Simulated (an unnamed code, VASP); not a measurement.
PtS: VASP beside the unnamed code

```
Pt S
1.0
     3.49446    0.00000    0.00000
     0.00000    3.49446    0.00000
     0.00000    0.00000    6.11629
Pt S
2 2
Direct
  0.00000 0.50000 0.00000
  0.50000 0.00000 0.50000
  0.00000 0.00000 0.25000
  0.00000 0.00000 0.75000
```

The cell comes from a database or a generator and needn't be the stable form of this composition.

Alike in both runs: functional PBE; k mesh 8 × 8 × 5; occupations gaussian, width 0.02 eV; no spin polarisation.

|  | VASP | unnamed code |
| --- | --- | --- |
| version | VASP 6.6.1 | unnamed code |
| potentials or method | VASP PAW PBE potentials, release 64 (Pt, S) | unnamed-code PAW |
| plane-wave cutoff (eV) | 520 | 420 |
| valence electrons in the cell | 32 | 48 |
| task | optical spectrum | single point |

VASP gave:

```
gap on the k mesh at the Fermi level (eV)       : 0.40
least direct gap on the mesh (eV)               : 0.40
pressure (GPa)                                  : 2.3
largest component of the traceless stress (GPa) : 0.22
```

Task: Which values does the unnamed code return?

Result: gap on the k mesh at the Fermi level (eV): 0.46; least direct gap on the mesh (eV): 0.46; pressure (GPa): 2.6; largest component of the traceless stress (GPa): 0.16.

The two sets of potentials don't hold the same shells in valence.

Caveats: spin-orbit coupling is left out, which moves the levels of the heavy elements; spectra need much finer meshes, so this one isn't converged (VASP); independent-particle spectra lack excitons (VASP); an odd mesh through Γ misses points on the zone boundary, where band edges often lie (VASP); odd divisions of the mesh miss points on the zone boundary, where band edges often lie, so the gap on the mesh can be too wide (unnamed code). As with any semilocal functional, this PBE gap is likely too small.

Cost of the runs:

|  | VASP | unnamed code |
| --- | --- | --- |
| wall time | not given | 2.8 s |
| run on | 1 core | 1 thread |
| processor | Intel Xeon Platinum 8488C (Sapphire Rapids) | Intel Xeon at 2.3 GHz |
| launch command | `mpirun -np 1 vasp_std > vasp.out` | `dft run input.yaml --threads 1 --pin off --max-ram 3584MiB --backend cpu --events-out ev --progress --plain --runs-dir out` |

Each time is that of a single run on a host shared with other jobs, which can slow it. A time includes anything else that the run computed. The unnamed code was a development build. These times show the scale of the cost.
